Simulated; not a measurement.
# AsP (P1): convergence with k mesh

Aim: find how far k mesh must go before the results for AsP settle, at PBE. This setting moves, with any that are tied to it; all else stays.

All numbers are computed with an electronic-structure code; they aren't measurements. Logs are shortened: lines on timing, memory, paths and dates and some standing lists are left out, and cuts for length are marked.

**1. The cell of the first run**

The typed cell holds 2 atoms: a = 3.949 Å, b = 3.949 Å, c = 3.949 Å, α = 55.64°, β = 55.64°, γ = 55.64°.

The cell comes from a database or a generator and needn't be the stable form of this composition.

The cell isn't the ideal one: atoms moved at random, drawn with an rms of 0.05 Å.

**2. With k mesh 3 × 3 × 3**

input.yaml reads:

```yaml
crystal:
  lattice:
    - [1.8426322155, 1.0638442056, 3.3262746275]
    - [-1.8426322155, 1.0638442056, 3.3262746275]
    - [0.0, -2.1276884113, 3.3262746275]
  atoms:
    - { symbol: As, position: [0.779261, 0.779118, 0.76788] }
    - { symbol: P, position: [0.227357, 0.223167, 0.237435] }
hamiltonian:
  xc: pbe
  pseudopotentials: { kind: paw }
kpoints:
  mp_grid: { grid: [3, 3, 3] }
scf:
  occupations: { method: fermi_dirac, width: 0.1 }
output:
  forces: true
  stress: true
  eigenvalues: true
```

Potentials or basis: built-in PAW.

Command:

```console
> dft run input.yaml --threads 2 --pin off --max-ram 5632MiB --backend cpu --events-out ev --progress --plain --runs-dir out
```

Run time: 1.1 s. Hardware: 2 threads of Intel Xeon at 2.50GHz (Skylake/Cascade Lake), shared host; peak memory 0.3 GiB.

Results:

```
Free energy            : -5611.7927 eV
Pressure               : 1.6 GPa
Largest force          : 0.456 eV/Å
Band gap on the k mesh : 1.23 eV, indirect (least direct gap 1.30 eV)
```

**3. With k mesh 4 × 4 × 4**

Edit input.yaml of step 2 so:

```diff
@@ -12,3 +12,3 @@
 kpoints:
-  mp_grid: { grid: [3, 3, 3] }
+  mp_grid: { grid: [4, 4, 4] }
 scf:
```

Potentials or basis: built-in PAW.

Command:

```console
> dft run input.yaml --threads 2 --pin off --max-ram 5632MiB --backend cpu --events-out ev --progress --plain --runs-dir out
```

It took 2.2 s on 2 threads of Intel Xeon at 2.50GHz (Skylake/Cascade Lake), shared host; peak memory 0.33 GiB.

What came out:

```yaml
Free_energy: -5611.7631 eV
Pressure: 0.2 GPa
Largest_force: 0.329 eV/Å
```

**4. With k mesh 5 × 5 × 5**

Edit input.yaml of step 3 so:

```diff
@@ -12,3 +12,3 @@
 kpoints:
-  mp_grid: { grid: [4, 4, 4] }
+  mp_grid: { grid: [5, 5, 5] }
 scf:
```

Command:

```console
> dft run input.yaml --threads 2 --pin off --max-ram 5632MiB --backend cpu --events-out ev --progress --plain --runs-dir out
```

Wall time 3.5 s (2 threads of Intel Xeon at 2.50GHz (Skylake/Cascade Lake), shared host); peak memory 0.35 GiB.

What came out:

```
Free energy   : -5611.7400 eV
Pressure      : -0.1 GPa
Largest force : 0.222 eV/Å
```

**5. With k mesh 6 × 6 × 6**

Edit input.yaml of step 4 so:

```diff
@@ -12,3 +12,3 @@
 kpoints:
-  mp_grid: { grid: [5, 5, 5] }
+  mp_grid: { grid: [6, 6, 6] }
 scf:
```

Command:

```console
> dft run input.yaml --threads 2 --pin off --max-ram 5632MiB --backend cpu --events-out ev --progress --plain --runs-dir out
```

It took 5.6 s on 2 threads of Intel Xeon at 2.50GHz (Skylake/Cascade Lake), shared host; peak memory 0.39 GiB.

Results:

| Item | Value |
| --- | --- |
| Free energy | -5611.7195 eV |
| Pressure | -0.1 GPa |
| Largest force | 0.221 eV/Å |
| Band gap on the k mesh | none (metal or under the smearing width) |

**6. With k mesh 8 × 8 × 8**

Edit input.yaml of step 5 so:

```diff
@@ -12,3 +12,3 @@
 kpoints:
-  mp_grid: { grid: [6, 6, 6] }
+  mp_grid: { grid: [8, 8, 8] }
 scf:
```

Potentials or basis: built-in PAW.

Command:

```console
> dft run input.yaml --threads 2 --pin off --max-ram 5632MiB --backend cpu --events-out ev --progress --plain --runs-dir out
```

Run time: 12 s. Hardware: 2 threads of Intel Xeon at 2.50GHz (Skylake/Cascade Lake), shared host; peak memory 0.47 GiB.

Results (log left out):

```yaml
Free_energy: -5611.6962 eV
Pressure: 0.0 GPa
Largest_force: 0.231 eV/Å
Band_gap_on_the_k_mesh: none (metal or under the smearing width)
```

**7. With k mesh 10 × 10 × 10**

Edit input.yaml of step 6 so:

```diff
@@ -12,3 +12,3 @@
 kpoints:
-  mp_grid: { grid: [8, 8, 8] }
+  mp_grid: { grid: [10, 10, 10] }
 scf:
```

Command:

```console
> dft run input.yaml --threads 2 --pin off --max-ram 5632MiB --backend cpu --events-out ev --progress --plain --runs-dir out
```

It took 24 s on 2 threads of Intel Xeon at 2.50GHz (Skylake/Cascade Lake), shared host; peak memory 0.6 GiB.

The run converged. Its results:

| Item | Value |
| --- | --- |
| Free energy | -5611.6882 eV |
| Pressure | 0.0 GPa |
| Largest force | 0.243 eV/Å |
| Band gap on the k mesh | none (metal or under the smearing width) |

**8. With k mesh 12 × 12 × 12**

Edit input.yaml of step 7 so:

```diff
@@ -12,3 +12,3 @@
 kpoints:
-  mp_grid: { grid: [10, 10, 10] }
+  mp_grid: { grid: [12, 12, 12] }
 scf:
```

Command:

```console
> dft run input.yaml --threads 2 --pin off --max-ram 5632MiB --backend cpu --events-out ev --progress --plain --runs-dir out
```

Run time: 44 s. Hardware: 2 threads of Intel Xeon at 2.50GHz (Skylake/Cascade Lake), shared host; peak memory 0.81 GiB.

It converged, with:

| Quantity | Value |
| --- | --- |
| Free energy | -5611.6850 eV |
| Pressure | 0.0 GPa |
| Largest force | 0.244 eV/Å |
| Band gap on the k mesh | none (metal or under the smearing width) |

**9. With k mesh 14 × 14 × 14**

Edit input.yaml of step 8 so:

```diff
@@ -12,3 +12,3 @@
 kpoints:
-  mp_grid: { grid: [12, 12, 12] }
+  mp_grid: { grid: [14, 14, 14] }
 scf:
```

Potentials or basis: built-in PAW.

Command:

```console
> dft run input.yaml --threads 2 --pin off --max-ram 5632MiB --backend cpu --events-out ev --progress --plain --runs-dir out
```

The program printed:

```text
Warning: RAYON_NUM_THREADS=2 ignored (pool sized by the plan → 2); use --threads N
Engine: dft, x86_64-unknown-linux-gnu
Pseudopotentials: kind: paw
Pseudopotential: As, paw, valence charge 15, recommended cutoff 420 eV (normal), As.paw
Pseudopotential: P, paw, valence charge 5, recommended cutoff 420 eV (normal), P.paw
Functional definition: PBE
  parameter kappa = 0.804
  parameter beta = 0.06672455060314922
  exchange = pbe_x(kappa = kappa, mu = beta*pi^2/3)
  correlation = pbe_c(beta = beta)
Crystal: 2 atoms, lattice volume = 39.122 Å³
Basis set: ecut = 420 eV, 773 PW (Γ), exchange–correlation on 54×54×54 points (8 copies of the dense FFT grid, shifted against one another)
Bands: 14, of which v1, the nominal top of the filled ones, is band 10 counted from 1 (9 counted from 0)
Symmetry: 1 space group operations
Space group: P1 (ITA 1), of the structure as read, at distance tolerance 3.4e-5 Å
k-points: 1376 of 2744 (time reversal used)
Non-local potential: As, projectors of the file, l = 0: 2, l = 1: 2, l = 2: 3, l = 3: 1
Non-local potential: P, projectors of the file, l = 0: 2, l = 1: 2, l = 2: 2
PAW form: soft (Blöchl's): semilocal exchange-correlation on the pseudo side does not see the compensation charge
PAW one-centre angular grid: As, 590 points (default); XC on 64 Gauss nodes
PAW one-centre angular grid: P, 110 points (default); XC on 64 Gauss nodes
Initial density: superposition of atomic densities (neutral atoms: chi_scale 0, normalization atom), corrected by the library's trained network
Initial wavefunctions: pseudopotential atomic-orbital guess
Functional: x = pbe(κ = 0.804, μ = 0.2195149727645171), c = pbe(β = 0.06672455060314922)
SCF iter   1: F=—  HF=-5611.684286 eV  |F-HF|=—  |Δ(HF+E_count)|=         —  Δρ=1.86e-3  dr2=1.33e-3  ethr=1.77e-3  ⟨swp⟩=5.9  Hψ=114657  notcnv=0
preconditioner: auto → Kerker (q_TF=auto, 2.440 Å⁻¹)  [metal: Δε(μ)=0.062 eV  Ē_g=10.262 eV  σ=0.100 eV  W_gap=0.15  n_scr=14 (ndim 8)  ℏωp=18.8 eV  f_vac=0.000  D(μ)=0.16/eV (n_scr^D=0)]
SCF iter   2: F=—  HF=-5611.683558 eV  |F-HF|=—  |Δ(HF+E_count)|=   7.27e-4  Δρ=1.07e-3  dr2=4.61e-4  ethr=6.67e-6  ⟨swp⟩=3.6  Hψ=48360  notcnv=0
SCF iter   3: F=—  HF=-5611.683634 eV  |F-HF|=—  |Δ(HF+E_count)|=   7.61e-5  Δρ=3.23e-4  dr2=5.65e-5  ethr=2.30e-6  ⟨swp⟩=2.0  Hψ=33559  notcnv=0
SCF iter   4: F=—  HF=-5611.683602 eV  |F-HF|=—  |Δ(HF+E_count)|=   3.25e-5  Δρ=1.72e-4  dr2=1.50e-5  ethr=2.82e-7  ⟨swp⟩=2.0  Hψ=33525  notcnv=0
SCF iter   5: F=—  HF=-5611.683603 eV  |F-HF|=—  |Δ(HF+E_count)|=   1.56e-6  Δρ=5.92e-5  dr2=1.90e-6  ethr=7.50e-8  ⟨swp⟩=3.0  Hψ=33962  notcnv=0
SCF iter   6: F=—  HF=-5611.683605 eV  |F-HF|=—  |Δ(HF+E_count)|=   1.41e-6  Δρ=2.72e-5  dr2=2.78e-7  ethr=9.52e-9  ⟨swp⟩=2.2  Hψ=26325  notcnv=0
SCF iter   7: F=-5611.683605 eV  HF=-5611.683605 eV  |F-HF|=9.63e-9  |Δ(HF+E_count)|=   6.17e-8  Δρ=8.46e-6  dr2=3.54e-8  ethr=5.00e-10  ⟨swp⟩=6.8  Hψ=95795  notcnv=0
SCF 1 converged in 7 iterations: F = -5611.683605 eV  dr2 = 3.54e-8
SCF converged after 7 iterations
Free energy (F): -5611.683605 eV
Harris-Foulkes:  -5611.683605 eV  (|F-HF|=9.63e-9)
Internal energy: -5611.677281 eV  (E = F + TS)
E sigma→0 (E₀):  -5611.680443 eV
Entropy (-TS):   -0.006324 eV (-3.162 meV/atom)
Fermi energy:    9.915916 eV
--- Per-component energies (eV) ---
  E_band       = -232.723785
  E_kinetic    = 171.109685
  E_local      = -1881.297502  (includes V_loc(G=0)·N_el)
  E_nonlocal   = -636.647876
  E_hartree    = 1014.061522
  E_xc         = -140.132863
  E_vxc        = -139.262772  (∫ρ·V_xc dr)
  E_paw        = -2404.010112  (= ΣΔE_a)
  E_vpaw       = 225.252042  (= ΣTr[D̂ρ^β])
  E_aug_tail   = 0.000011  (compensation charges beyond the density's cutoff)
  E_ewald      = -1734.760145
  E_smearing   = -0.006324  (= −TS)
  E_closure    = 0.000000  (closes the sum)
  Σ components = -5611.683605   (vs F -5611.683605, Δ=0.00e0)
--- Forces (eV/Å), atoms counted from 1 ---
  atom   1  As     0.02638873    -0.21694697    -0.10032141
  atom   2  P     -0.02638893     0.21694605     0.10032003
  max |Σ_I F_I| component: 1.37e-6 eV/Å
--- Stress (GPa, compression-positive) ---
       -0.569611      -0.014560      -0.150020
       -0.014560      -0.211925       1.094504
       -0.150020       1.094503       0.794764
  P = ⅓ Tr σ = 0.0044 GPa (0.044 kbar)
--- Band table (eV; the first three rows and the last of 1376) ---
  k-point 0: bands = ["-26.5882", "-26.5880", "-26.5608", "-26.5590", "-26.5503", "-5.3575", "4.9758", "7.3195", "7.4701", "7.6650", "11.4514", "12.5090", "12.9541", "16.0689"]
  k-point 1: bands = ["-26.5882", "-26.5879", "-26.5609", "-26.5590", "-26.5502", "-5.2853", "4.5926", "7.2648", "7.6018", "7.6629", "11.5950", "12.4764", "12.8456", "15.6949"]
  k-point 2: bands = ["-26.5882", "-26.5874", "-26.5609", "-26.5591", "-26.5499", "-5.0696", "3.6955", "7.1481", "7.4701", "8.0166", "11.7152", "12.3102", "12.6272", "15.1234"]
  k-point 1375: bands = ["-26.5884", "-26.5883", "-26.5599", "-26.5579", "-26.5496", "-3.7916", "-0.1239", "7.5322", "7.9403", "9.3486", "10.0553", "10.4585", "11.7454", "18.2735"]
```

Wall time 67 s (2 threads of Intel Xeon at 2.50GHz (Skylake/Cascade Lake), shared host); peak memory 1.1 GiB.

Results:

```
Free energy            : -5611.6836 eV
Pressure               : 0.0 GPa
Largest force          : 0.240 eV/Å
Band gap on the k mesh : none (metal or under the smearing width)
```

**10. Result**

```tsv
k mesh	energy less the tightest run, at zero smearing (meV/atom)	pressure (GPa)	largest force (eV/Å)	SCF cycles	CPU time (s)	peak memory (GiB)
3 × 3 × 3	-55.92	1.57	0.456	6	1.9	0.3
4 × 4 × 4	-38.12	0.18	0.329	7	3.9	0.33
5 × 5 × 5	-27.33	-0.11	0.222	7	6.5	0.35
6 × 6 × 6	-17.96	-0.05	0.221	7	11	0.39
8 × 8 × 8	-6.24	-0.05	0.231	7	24	0.47
10 × 10 × 10	-2.47	-0.01	0.243	7	47	0.6
12 × 12 × 12	-0.79	-0.01	0.244	7	85	0.81
14 × 14 × 14	0.00	0.00	0.240	7	130	1.1
```

Against the tightest run, the energy stays within 1 meV/atom from 12 × 12 × 12 on; the pressure stays within 0.1 GPa from 6 × 6 × 6 on; the largest force stays within 0.005 eV/Å from 10 × 10 × 10 on. Meshes of other sizes hit other points, so gaps and Fermi surfaces needn't settle smoothly. The tightest run that finished is the yardstick and may itself not be fully converged.
